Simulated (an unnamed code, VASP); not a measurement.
## Sb2Pt: VASP beside the unnamed code

Contents of INCAR:

```
SYSTEM = Sb2Pt
PREC = Accurate
ENCUT = 600
EDIFF = 1E-7
ISMEAR = 0
SIGMA = 0.1
LREAL = .False.
LASPH = .True.
NELM = 100
ALGO = Fast
ISIF = 3
LWAVE = .False.
LCHARG = .False.
GGA = PE
IBRION = 2
NSW = 80
EDIFFG = -0.01
```

KPOINTS

```
Automatic mesh
0
Gamma
  12 12 12
  0 0 0
```

File POSCAR:

```
Sb2Pt
1.0
    0.0000000000      3.3230768450      3.3230768450
    3.3230768450      0.0000000000      3.3230768450
    3.3230768450      3.3230768450      0.0000000000
Sb Pt
2 1
Direct
    0.2500000000      0.2500000000      0.2500000000
    0.7500000000      0.7500000000      0.7500000000
    0.0000000000      0.0000000000      0.0000000000
```

Input for the unnamed code:

```yaml
crystal:
  lattice:
    - [0.0, 3.323076845, 3.323076845]
    - [3.323076845, 0.0, 3.323076845]
    - [3.323076845, 3.323076845, 0.0]
  atoms:
    - { symbol: Sb, position: [0.25, 0.25, 0.25] }
    - { symbol: Sb, position: [0.75, 0.75, 0.75] }
    - { symbol: Pt, position: [0.0, 0.0, 0.0] }
basis:
  ecutwfc: 420
kpoints:
  mp_grid: { grid: [12, 12, 12] }
hamiltonian:
  xc: pbe
scf:
  occupations: { method: gaussian, width: 0.1 }
output:
  forces: true
  stress: true
  eigenvalues: true
relax:
  adjacent_minimum: "off"
  f_tol: 0.01
  max_steps: 60
  cell: { stress_tol: 0.1 }
```

Alike in both runs: task relaxation of cell and atoms; functional PBE; k mesh 12 × 12 × 12; occupations gaussian, width 0.1 eV; no spin polarisation.

```csv
,VASP,unnamed code
version,VASP 6.6.1,unnamed code
potentials or method,"VASP PAW PBE potentials, release 64 (Sb, Pt)","scalar-relativistic, plane waves, PAW"
plane-wave cutoff (eV),600,420
valence electrons in the cell,20,48
```

VASP gave:

```
gap on the k mesh at the Fermi level, each at its own relaxed structure (eV) : none
relaxed volume (Å³/atom)                                                     : 24.37
relaxed cell length with the largest relative difference (Å)                 : 4.693
```

Task: Estimate the unnamed code's values.

Result: gap on the k mesh at the Fermi level, each at its own relaxed structure (eV): none; relaxed volume (Å³/atom): 24.43; relaxed cell length with the largest relative difference (Å): 4.697.

A gap of «none» marks a metal or a gap that the smearing closes. The two sets of potentials don't hold the same shells in valence.

The runs have no spin-orbit coupling, so splittings on Pt, Sb are missing.
